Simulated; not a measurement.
## Where the states of GaIr lie

Space group Pm-3m (No. 221). a = 3.004 Å, b = 3.004 Å, c = 3.004 Å, α = 90.00°, β = 90.00°, γ = 90.00°
| atom | site | symmetry | x | y | z |
| --- | --- | --- | --- | --- | --- |
| Ga | 1a | m-3m | 0.0000 | 0.0000 | 0.0000 |
| Ir | 1b | m-3m | 0.5000 | 0.5000 | 0.5000 |

The runs use the primitive cell with vectors (3.004, 0.000, 0.000), (0.000, 3.004, 0.000), (0.000, 0.000, 3.004) Å, to which the k mesh refers.

The cell comes from COD entry 1523837, which wasn't checked; take it as a given geometry.

No spin–orbit coupling, which matters for the heavy atoms here.

Level of theory: DFT, PBE, all-electron LAPW, scalar-relativistic.

The runs use a Γ-centred 12×12×12 k mesh, Fermi–Dirac smearing of 0.05 eV, basis error target 0.25 meV/atom, no spin polarisation.

Task: Which of the resolved shells contributes most within 0.3 eV of the Fermi level?

Result: Ir 5d, with 70 % of all states there; Ga 4p follows with 16 %.

Task: Where is the centre of the filled Ir 5d states between -14 eV and the top of the filled states?

Result: -3.84 eV from the Fermi level.

Task: Tabulate the density of states.

Result: States per eV and cell, averaged over 0.6 eV, from -9.4 to 6.0 eV, with energies (bin centres) from the Fermi level; empty bins are left out. The partial columns, the largest 3 alone, are projections on Löwdin-orthogonalised atomic shells (those that the program's projection atoms carry: the occupied ones and, for some elements, an empty d or f shell; other empty shells have no column), summed over atoms of an element. Weights on diffuse s and p shells depend on that basis and aren't pure angular character.
```csv
E (eV),total,Ir 5d,Ga 4p,Ga 4s
-9.2,0.55,0.10,0.15,0.23
-8.6,1.06,0.38,0.17,0.45
-8.0,0.43,0.18,0.09,0.13
-7.4,0.31,0.11,0.10,0.05
-6.8,0.48,0.19,0.17,0.05
-6.2,1.39,0.73,0.47,0.07
-5.6,1.32,0.81,0.37,0.06
-5.0,2.07,1.70,0.31,0.02
-4.4,1.06,0.76,0.28,0.00
-3.8,2.33,1.87,0.37,0.02
-3.2,1.96,1.68,0.18,0.02
-2.6,2.27,1.99,0.17,0.01
-2.0,2.13,1.89,0.15,0.01
-1.4,0.75,0.59,0.10,0.03
-0.8,0.35,0.22,0.07,0.03
-0.2,0.35,0.21,0.06,0.05
0.4,1.39,0.95,0.27,0.09
1.0,0.89,0.42,0.24,0.14
1.6,0.63,0.21,0.22,0.14
2.2,0.52,0.13,0.19,0.14
2.8,0.62,0.14,0.17,0.19
3.4,0.95,0.20,0.23,0.28
4.0,0.80,0.13,0.28,0.19
4.6,0.70,0.10,0.27,0.11
5.2,0.72,0.10,0.33,0.08
5.8,0.68,0.08,0.34,0.06
```

The run behind this (2 atoms in its input) took 37 s of wall time on one thread (processor not recorded). The command was `dft run input.yaml --threads 1 --pin off --max-ram 2048MiB --backend cpu --events-out ev --progress --plain --runs-dir out`. The program was a development build.
